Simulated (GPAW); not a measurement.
# ZnSe (Stilleite) (F-43m) in GPAW: further runs

Aim: see how the results for ZnSe (Stilleite) move with the level of theory and the settings. Levels: PBE, LDA. Tasks: relaxation of cell and atoms.

All numbers are computed with GPAW 26.7.0; they aren't measurements. Logs are shortened: lines on timing, memory, paths and dates and some standing lists are left out, and cuts for length are marked. The log counts tension as positive stress, the text compression.

**1. Starting point**

Symmetry: F-43m, No. 216, cubic system. Conventional cell: a = 5.668 Å, b = 5.668 Å, c = 5.668 Å, α = 90.00°, β = 90.00°, γ = 90.00°. Se (site symmetry -43m) has 4 Zn at 2.45 Å as nearest neighbours. Around Zn (site symmetry -43m) lie 4 Se at 2.45 Å.

**2. Relaxation of cell and atoms, PBE**

run.py

```python
from ase import Atoms
from ase.filters import FrechetCellFilter
from ase.io import write
from ase.optimize import BFGS
from gpaw import GPAW, PW

atoms = Atoms(['Se', 'Zn'],
              cell=[[0.0, 2.8338, 2.8338],
                    [2.8338, 0.0, 2.8338],
                    [2.8338, 2.8338, 0.0]],
              scaled_positions=[[0.75, 0.75, 0.75],
                                [0.0, 0.0, 0.0]],
              pbc=True)

calc = GPAW(mode=PW(600),
            xc='PBE',
            kpts={'size': (8, 8, 8), 'gamma': True},
            occupations={'name': 'fermi-dirac', 'width': 0.05},
            nbands=18,
            convergence={'density': 1e-05, 'forces': 0.0001},
            maxiter=150,
            txt='gpaw.txt')
atoms.calc = calc
opt = BFGS(FrechetCellFilter(atoms), trajectory='relax.traj', logfile='-')
done = opt.run(fmax=0.02, steps=60)
calc.write('gs.gpw')
write('result.traj', atoms)
print('Converged:', done)
print('Cell:', atoms.cell.cellpar().round(4))
print('Volume:', round(atoms.get_volume(), 4))
print(atoms.get_scaled_positions().round(5))
```

Potentials or basis: GPAW PAW data sets (gpaw-data 1.2.1), pw.

Started as:

```console
OMP_NUM_THREADS=1 python run.py
```

gpaw.txt:

```text
__  _  _
 | _ |_)|_||  |
 |__||  | ||/\| - 26.7.0

Input parameters:
  mode=PW(ecut=600.0),
  convergence={'density': 1e-05, 'forces': 0.0001},
  kpts=MonkhorstPack(size=(8, 8, 8), gamma=True),
  maxiter=150,
  nbands=18,
  occupations=Occupations(name='fermi-dirac', width=0.05),
  xc=XC(name='PBE')

Diagonalizing LCAO Hamiltonian
Converting LCAO to pw mode

                    Se

       Zn

Atoms  # Å, Bohr magnetons
|   | symbol |        x |        y |        z |    initial magnetic moments |
|---|--------|----------|----------|----------|-----------------------------|
| 0 |     Se | 4.250700 | 4.250700 | 4.250700 | ( 0.0000,  0.0000,  0.0000) |
| 1 |     Zn | 0.000000 | 0.000000 | 0.000000 | ( 0.0000,  0.0000,  0.0000) |

Unit cell  # Å
| periodic |        x |        y |        z |  lengths |    angles |
|----------|----------|----------|----------|----------|-----------|
|      yes | 0.000000 | 2.833800 | 2.833800 | 4.007598 | 60.000000 |
|      yes | 2.833800 | 0.000000 | 2.833800 | 4.007598 | 60.000000 |
|      yes | 2.833800 | 2.833800 | 0.000000 | 4.007598 | 60.000000 |

Number of symmetries: 24
Symmetry operations  # r_c * U_cc + t_c -> r_c
|    | kind |            matrix            |
|----|------|------------------------------|
|  0 |  E   |  1, 0, 0,  0, 1, 0,  0, 0, 1 |
|  1 |  σ   |  1, 0, 0,  0, 0, 1,  0, 1, 0 |
|  2 |  σ   |  1, 0,-1,  0, 1,-1,  0, 0,-1 |
|  3 |  C3  |  1, 0,-1,  0, 0,-1,  0, 1,-1 |
|  4 |  C3  |  1,-1, 0,  0,-1, 1,  0,-1, 0 |
|  5 |  σ   |  1,-1, 0,  0,-1, 0,  0,-1, 1 |
|  6 |  σ   |  0, 1, 0,  1, 0, 0,  0, 0, 1 |
|  7 |  C3  |  0, 1, 0,  0, 0, 1,  1, 0, 0 |
|  8 |  C2  |  0, 1,-1,  1, 0,-1,  0, 0,-1 |
|  9 |  S4  |  0, 1,-1,  0, 0,-1,  1, 0,-1 |
| 10 |  C3  |  0, 0, 1,  1, 0, 0,  0, 1, 0 |
| 11 |  σ   |  0, 0, 1,  0, 1, 0,  1, 0, 0 |
| 12 |  S4  |  0, 0,-1,  1, 0,-1,  0, 1,-1 |
| 13 |  C3  |  0, 0,-1,  0, 1,-1,  1, 0,-1 |
| 14 |  S4  |  0,-1, 1,  1,-1, 0,  0,-1, 0 |
| 15 |  C2  |  0,-1, 1,  0,-1, 0,  1,-1, 0 |
| 16 |  C3  |  0,-1, 0,  1,-1, 0,  0,-1, 1 |
| 17 |  S4  |  0,-1, 0,  0,-1, 1,  1,-1, 0 |
| 18 |  S4  | -1, 1, 0, -1, 0, 1, -1, 0, 0 |
| 19 |  C3  | -1, 1, 0, -1, 0, 0, -1, 0, 1 |
| 20 |  C3  | -1, 0, 1, -1, 1, 0, -1, 0, 0 |
| 21 |  S4  | -1, 0, 1, -1, 0, 0, -1, 1, 0 |
| 22 |  σ   | -1, 0, 0, -1, 1, 0, -1, 0, 1 |
| 23 |  C2  | -1, 0, 0, -1, 0, 1, -1, 1, 0 |
[... 170 lines left out ...]
|          1 |        -2.645 |     2.000 |
|          2 |        -2.645 |     2.000 |
|          3 |        -2.645 |     2.000 |
|          4 |        -2.279 |     2.000 |
|          5 |        -2.279 |     2.000 |
[... 10 lines left out ...]
|         16 |        16.945 |     0.000 |
|         17 |        16.945 |     0.000 |

Gap: 1.298 eV
Transition (v -> c):
  (s=0, k=0, n=8, [0.00, 0.00, 0.00]) -> (s=0, k=0, n=9, [0.00, 0.00, 0.00])
No difference between direct/indirect transitions

Stress tensor  # eV/Ang^3
|         x |         y |         z |
|-----------|-----------|-----------|
| -0.013040 | -0.000000 |  0.000000 |
| -0.000000 | -0.013040 |  0.000000 |
|  0.000000 |  0.000000 | -0.013040 |

Forces  # eV/Ang
|        x |       y |        z |
|----------|---------|----------|
| -0.00000 | 0.00000 | -0.00000 |  # Se   0
|  0.00000 | 0.00000 |  0.00000 |  # Zn   1

Interpolating wave functions to new cell

                    Se

       Zn

Atoms  # Å, Bohr magnetons
|   | symbol |         x |        y |        z |    initial magnetic moments |
|---|--------|-----------|----------|----------|-----------------------------|
| 0 |     Se |  4.259719 | 4.259719 | 4.259719 | ( 0.0000,  0.0000,  0.0000) |
| 1 |     Zn | -0.000000 | 0.000000 | 0.000000 | ( 0.0000,  0.0000,  0.0000) |

Unit cell  # Å
| periodic |        x |        y |         z |  lengths |    angles |
|----------|----------|----------|-----------|----------|-----------|
|      yes | 0.000000 | 2.839813 |  2.839813 | 4.016102 | 60.000000 |
|      yes | 2.839813 | 0.000000 |  2.839813 | 4.016102 | 60.000000 |
|      yes | 2.839813 | 2.839813 | -0.000000 | 4.016102 | 60.000000 |

Number of symmetries: 24
Symmetry operations  # r_c * U_cc + t_c -> r_c
|    | kind |            matrix            |
|----|------|------------------------------|
|  0 |  E   |  1, 0, 0,  0, 1, 0,  0, 0, 1 |
|  1 |  σ   |  1, 0, 0,  0, 0, 1,  0, 1, 0 |
|  2 |  σ   |  1, 0,-1,  0, 1,-1,  0, 0,-1 |
|  3 |  C3  |  1, 0,-1,  0, 0,-1,  0, 1,-1 |
|  4 |  C3  |  1,-1, 0,  0,-1, 1,  0,-1, 0 |
|  5 |  σ   |  1,-1, 0,  0,-1, 0,  0,-1, 1 |
|  6 |  σ   |  0, 1, 0,  1, 0, 0,  0, 0, 1 |
|  7 |  C3  |  0, 1, 0,  0, 0, 1,  1, 0, 0 |
|  8 |  C2  |  0, 1,-1,  1, 0,-1,  0, 0,-1 |
|  9 |  S4  |  0, 1,-1,  0, 0,-1,  1, 0,-1 |
| 10 |  C3  |  0, 0, 1,  1, 0, 0,  0, 1, 0 |
| 11 |  σ   |  0, 0, 1,  0, 1, 0,  1, 0, 0 |
| 12 |  S4  |  0, 0,-1,  1, 0,-1,  0, 1,-1 |
| 13 |  C3  |  0, 0,-1,  0, 1,-1,  1, 0,-1 |
| 14 |  S4  |  0,-1, 1,  1,-1, 0,  0,-1, 0 |
| 15 |  C2  |  0,-1, 1,  0,-1, 0,  1,-1, 0 |
| 16 |  C3  |  0,-1, 0,  1,-1, 0,  0,-1, 1 |
| 17 |  S4  |  0,-1, 0,  0,-1, 1,  1,-1, 0 |
| 18 |  S4  | -1, 1, 0, -1, 0, 1, -1, 0, 0 |
| 19 |  C3  | -1, 1, 0, -1, 0, 0, -1, 0, 1 |
| 20 |  C3  | -1, 0, 1, -1, 1, 0, -1, 0, 0 |
| 21 |  S4  | -1, 0, 1, -1, 0, 0, -1, 1, 0 |
| 22 |  σ   | -1, 0, 0, -1, 1, 0, -1, 0, 1 |
| 23 |  C2  | -1, 0, 0, -1, 0, 1, -1, 1, 0 |
[... 123 lines left out ...]
xc functional:
  name: PBE with 2 nearest neighbor stencil

convergence criteria:
- Maximum integral of absolute [dens]ity change: 1e-05 electrons / valence electron
- Maximum change in the atomic [forces] across last 2 cycles: 0.0001 eV/Ang OR
Maximum error relative to the maximum force is below inf
- Maximum [total energy] change in last 3 cyles: 0.0005 eV / valence electron
- Maximum integral of absolute [eigenst]ate change: 4e-08 eV^2 / valence electron
maximum number of iterations: 150

SCF iterations
|iter     | |      energy | eigst |  dens |force |
|---------|-|-------------|-------|-------|------|
|iter:   1| |   -6.106309 | -2.18 |       |      |
|iter:   2| |   -6.106066 | -4.16 | -2.45 |      |
|iter:   3| |   -6.104893c| -4.35 | -2.49 |      |
|iter:   4| |   -6.104850c| -5.32 | -3.20 |      |
|iter:   5| |   -6.104847c| -6.45 | -3.66 |      |
|iter:   6| |   -6.104847c| -7.05 | -4.25 |      |
|iter:   7| |   -6.104847c| -8.00c| -4.71 |      |
|iter:   8| |   -6.104847c| -8.32c| -5.42c|      |
|iter:   9| |   -6.104847c| -8.17c| -5.88c|-16.19c|

Converged in 9 steps
Energy contributions relative to reference atoms: (reference = -114964.858784)

Energy contributions:
  Kinetic:          12.607506
  Coulomb:         -10.752222
  Zero:             -0.037907
  External:          0.000000
  Xc:               -7.922223
  Entropy:          -0.000000
  Spinorbit:         0.000000
  ----------------------------
  Free energy:      -6.104847
  Extrapolated:     -6.104847

dipole moment: (-7.120141, -7.120141, -7.120141)  # |e|*Ang

Fermi level: 4.474
Eigenvalues  # (at kpt = [0.000, 0.000, 0.000])
| band index |      eig [eV] | occ [0-2] |
|------------|---------------|-----------|
|          0 |        -9.403 |     2.000 |
|          1 |        -2.690 |     2.000 |
|          2 |        -2.690 |     2.000 |
|          3 |        -2.690 |     2.000 |
|          4 |        -2.330 |     2.000 |
|          5 |        -2.330 |     2.000 |
[... 10 lines left out ...]
|         16 |        16.861 |     0.000 |
|         17 |        16.861 |     0.000 |

Gap: 1.273 eV
Transition (v -> c):
  (s=0, k=0, n=8, [0.00, 0.00, 0.00]) -> (s=0, k=0, n=9, [0.00, 0.00, 0.00])
No difference between direct/indirect transitions

Stress tensor  # eV/Ang^3
|         x |         y |         z |
|-----------|-----------|-----------|
| -0.010435 | -0.000000 |  0.000000 |
| -0.000000 | -0.010435 |  0.000000 |
|  0.000000 |  0.000000 | -0.010435 |

Forces  # eV/Ang
|        x |        y |        z |
|----------|----------|----------|
|  0.00000 | -0.00000 |  0.00000 |  # Se   0
| -0.00000 |  0.00000 | -0.00000 |  # Zn   1

Interpolating wave functions to new cell

                    Se

       Zn

Atoms  # Å, Bohr magnetons
|   | symbol |         x |         y |        z |    initial magnetic moments |
|---|--------|-----------|-----------|----------|-----------------------------|
| 0 |     Se |  4.297244 |  4.297244 | 4.297244 | ( 0.0000,  0.0000,  0.0000) |
| 1 |     Zn | -0.000000 | -0.000000 | 0.000000 | ( 0.0000,  0.0000,  0.0000) |

Unit cell  # Å
| periodic |        x |        y |        z |  lengths |    angles |
|----------|----------|----------|----------|----------|-----------|
|      yes | 0.000000 | 2.864829 | 2.864829 | 4.051480 | 60.000000 |
|      yes | 2.864829 | 0.000000 | 2.864829 | 4.051480 | 60.000000 |
|      yes | 2.864829 | 2.864829 | 0.000000 | 4.051480 | 60.000000 |

Number of symmetries: 24
Symmetry operations  # r_c * U_cc + t_c -> r_c
|    | kind |            matrix            |
|----|------|------------------------------|
|  0 |  E   |  1, 0, 0,  0, 1, 0,  0, 0, 1 |
|  1 |  σ   |  1, 0, 0,  0, 0, 1,  0, 1, 0 |
|  2 |  σ   |  1, 0,-1,  0, 1,-1,  0, 0,-1 |
|  3 |  C3  |  1, 0,-1,  0, 0,-1,  0, 1,-1 |
|  4 |  C3  |  1,-1, 0,  0,-1, 1,  0,-1, 0 |
|  5 |  σ   |  1,-1, 0,  0,-1, 0,  0,-1, 1 |
|  6 |  σ   |  0, 1, 0,  1, 0, 0,  0, 0, 1 |
|  7 |  C3  |  0, 1, 0,  0, 0, 1,  1, 0, 0 |
|  8 |  C2  |  0, 1,-1,  1, 0,-1,  0, 0,-1 |
|  9 |  S4  |  0, 1,-1,  0, 0,-1,  1, 0,-1 |
| 10 |  C3  |  0, 0, 1,  1, 0, 0,  0, 1, 0 |
| 11 |  σ   |  0, 0, 1,  0, 1, 0,  1, 0, 0 |
| 12 |  S4  |  0, 0,-1,  1, 0,-1,  0, 1,-1 |
| 13 |  C3  |  0, 0,-1,  0, 1,-1,  1, 0,-1 |
| 14 |  S4  |  0,-1, 1,  1,-1, 0,  0,-1, 0 |
| 15 |  C2  |  0,-1, 1,  0,-1, 0,  1,-1, 0 |
| 16 |  C3  |  0,-1, 0,  1,-1, 0,  0,-1, 1 |
| 17 |  S4  |  0,-1, 0,  0,-1, 1,  1,-1, 0 |
| 18 |  S4  | -1, 1, 0, -1, 0, 1, -1, 0, 0 |
| 19 |  C3  | -1, 1, 0, -1, 0, 0, -1, 0, 1 |
| 20 |  C3  | -1, 0, 1, -1, 1, 0, -1, 0, 0 |
| 21 |  S4  | -1, 0, 1, -1, 0, 0, -1, 1, 0 |
| 22 |  σ   | -1, 0, 0, -1, 1, 0, -1, 0, 1 |
| 23 |  C2  | -1, 0, 0, -1, 0, 1, -1, 1, 0 |
[... 123 lines left out ...]
xc functional:
  name: PBE with 2 nearest neighbor stencil

convergence criteria:
- Maximum integral of absolute [dens]ity change: 1e-05 electrons / valence electron
- Maximum change in the atomic [forces] across last 2 cycles: 0.0001 eV/Ang OR
Maximum error relative to the maximum force is below inf
- Maximum [total energy] change in last 3 cyles: 0.0005 eV / valence electron
- Maximum integral of absolute [eigenst]ate change: 4e-08 eV^2 / valence electron
maximum number of iterations: 150

SCF iterations
|iter     | |      energy | eigst |  dens |force |
|---------|-|-------------|-------|-------|------|
|iter:   1| |   -6.136580 | -0.97 |       |      |
|iter:   2| |   -6.132375 | -2.92 | -1.83 |      |
|iter:   3| |   -6.112222 | -3.11 | -1.87 |      |
|iter:   4| |   -6.111506 | -4.09 | -2.59 |      |
|iter:   5| |   -6.111452c| -5.22 | -3.05 |      |
|iter:   6| |   -6.111451c| -5.85 | -3.65 |      |
|iter:   7| |   -6.111452c| -6.76 | -4.09 |      |
|iter:   8| |   -6.111452c| -7.76c| -4.82 |      |
|iter:   9| |   -6.111452c| -8.55c| -5.26c|      |
|iter:  10| |   -6.111452c| -9.78c| -6.42c|-15.80c|

Converged in 10 steps
Energy contributions relative to reference atoms: (reference = -114964.858784)

Energy contributions:
  Kinetic:          11.040052
  Coulomb:          -9.518073
  Zero:             -0.035702
  External:          0.000000
  Xc:               -7.597729
  Entropy:          -0.000000
  Spinorbit:         0.000000
  ----------------------------
  Free energy:      -6.111452
  Extrapolated:     -6.111452

dipole moment: (-7.244616, -7.244616, -7.244616)  # |e|*Ang

Fermi level: 4.145
Eigenvalues  # (at kpt = [0.000, 0.000, 0.000])
| band index |      eig [eV] | occ [0-2] |
|------------|---------------|-----------|
|          0 |        -9.518 |     2.000 |
|          1 |        -2.878 |     2.000 |
|          2 |        -2.878 |     2.000 |
|          3 |        -2.878 |     2.000 |
|          4 |        -2.541 |     2.000 |
|          5 |        -2.541 |     2.000 |
[... 10 lines left out ...]
|         16 |        16.521 |     0.000 |
|         17 |        16.521 |     0.000 |

Gap: 1.169 eV
Transition (v -> c):
  (s=0, k=0, n=8, [0.00, 0.00, 0.00]) -> (s=0, k=0, n=9, [0.00, 0.00, 0.00])
No difference between direct/indirect transitions

Stress tensor  # eV/Ang^3
|         x |         y |         z |
|-----------|-----------|-----------|
| -0.000397 |  0.000000 |  0.000000 |
|  0.000000 | -0.000397 | -0.000000 |
|  0.000000 | -0.000000 | -0.000397 |

Forces  # eV/Ang
|       x |        y |        z |
|---------|----------|----------|
| 0.00000 | -0.00000 | -0.00000 |  # Se   0
| 0.00000 | -0.00000 |  0.00000 |  # Zn   1

# Writing to gs.gpw (mode='')
```

Wall time 56 s (1 thread of Intel Xeon Platinum 8259CL at 2.50GHz (Skylake/Cascade Lake), shared host); peak memory 0.19 GiB.

What came out:

- Free energy: -6.1115 eV
- Relaxed volume: 23.51 Å³/atom
- Relaxed cell: a = 4.051 Å, b = 4.051 Å, c = 4.051 Å, α = 60.00°, β = 60.00°, γ = 60.00°
- Space group after relaxing (to 0.05 Å): F-43m (No. 216)
- Energy gained by relaxing: 5.0 meV/atom
- Ionic steps: 3
- Pressure after relaxing: 0.1 GPa
- Band gap on the k mesh: 1.17 eV, direct

Step by step:
```csv
step,energy change (eV),largest force (eV/Å),pressure (GPa),volume (Å³)
1,0.0000,0.0000,2.09,45.51
2,-0.0034,0.0000,1.67,45.80
3,-0.0100,0.0000,0.06,47.02
```

Final structure:
```xyz
2
Lattice="0.0000 2.8648 2.8648 2.8648 0.0000 2.8648 2.8648 2.8648 0.0000" Properties=species:S:1:pos:R:3 pbc="T T T"
Se    4.2972    4.2972    4.2972
Zn    0.0000    0.0000    0.0000
```

Caveat: the real-space grid changes only in steps as the cell moves.

**3. Relaxation of cell and atoms, LDA**

run.py

```python
from ase.filters import FrechetCellFilter
from ase.io import read, write
from ase.optimize import BFGS
from gpaw import GPAW, PW

atoms = read('ZnSe.xyz')

calc = GPAW(mode=PW(600),
            xc='LDA',
            kpts={'size': (8, 8, 8), 'gamma': True},
            occupations={'name': 'fermi-dirac', 'width': 0.05},
            nbands=18,
            convergence={'density': 1e-05, 'forces': 0.0001},
            maxiter=150,
            txt='gpaw.txt')
atoms.calc = calc
opt = BFGS(FrechetCellFilter(atoms), trajectory='relax.traj', logfile='-')
done = opt.run(fmax=0.05, steps=60)
calc.write('gs.gpw')
write('result.traj', atoms)
print('Converged:', done)
print('Cell:', atoms.cell.cellpar().round(4))
print('Volume:', round(atoms.get_volume(), 4))
print(atoms.get_scaled_positions().round(5))
```

ZnSe.xyz

```xyz
2
Lattice="0.0000000000 2.8338000000 2.8338000000 2.8338000000 0.0000000000 2.8338000000 2.8338000000 2.8338000000 0.0000000000" Properties=species:S:1:pos:R:3 pbc="T T T"
Se     4.2507000000      4.2507000000      4.2507000000
Zn     0.0000000000      0.0000000000      0.0000000000
```

Potentials or basis: the program's PAW data sets (release 1.2.1) made for this functional, pw.

Started as:

```console
OMP_NUM_THREADS=1 python run.py
```

It took 52 s on 1 thread of Intel Xeon Platinum 8259CL at 2.50GHz (Skylake/Cascade Lake), shared host; peak memory 0.18 GiB.

It converged, with:

```yaml
Free_energy: -7.4749 eV
Relaxed_volume: 21.41 Å³/atom
Relaxed_cell: a = 3.927 Å, b = 3.927 Å, c = 3.927 Å, α = 60.00°, β = 60.00°, γ = 60.00°
Space_group_after_relaxing_to_0.05_Å: F-43m (No. 216)
Energy_gained_by_relaxing: 14.9 meV/atom
Ionic_steps: 3
Pressure_after_relaxing: 0.3 GPa
Band_gap_on_the_k_mesh: 1.30 eV, direct
```

Step by step:
| step | energy change (eV) | largest force (eV/Å) | pressure (GPa) | volume (Å³) |
| --- | --- | --- | --- | --- |
| 1 | 0.0000 | 0.0000 | -3.63 | 45.51 |
| 2 | -0.0103 | 0.0000 | -3.00 | 45.01 |
| 3 | -0.0298 | 0.0000 | 0.26 | 42.83 |

Final structure:
```cif
data_structure
_symmetry_space_group_name_H-M 'P 1'
_symmetry_Int_Tables_number 1
_cell_length_a 3.9271
_cell_length_b 3.9271
_cell_length_c 3.9271
_cell_angle_alpha 60.000
_cell_angle_beta 60.000
_cell_angle_gamma 60.000
_cell_volume 42.83
loop_
_atom_site_label
_atom_site_type_symbol
_atom_site_fract_x
_atom_site_fract_y
_atom_site_fract_z
_atom_site_occupancy
Se1 Se 0.75000 0.75000 0.75000 1
Zn1 Zn 0.00000 0.00000 0.00000 1
```

Levels at points of the mesh, in eV from the valence-band top:
```csv
k point,band 5,band 6,band 7,band 8,band 9,band 10,band 11,band 12,band 13,band 14
"(0.00, 0.00, 0.00)",-6.45,-6.45,0.00,0.00,0.00,1.30,5.70,5.70,5.70,9.91
"(0.50, 0.50, 0.00)",-6.39,-6.24,-5.09,-2.43,-2.43,2.68,3.32,10.97,11.52,11.52
"(0.50, 0.50, 0.50)",-6.43,-6.26,-5.69,-0.97,-0.97,2.47,6.29,6.29,8.50,11.06
```

Caveat: the real-space grid changes only in steps as the cell moves.
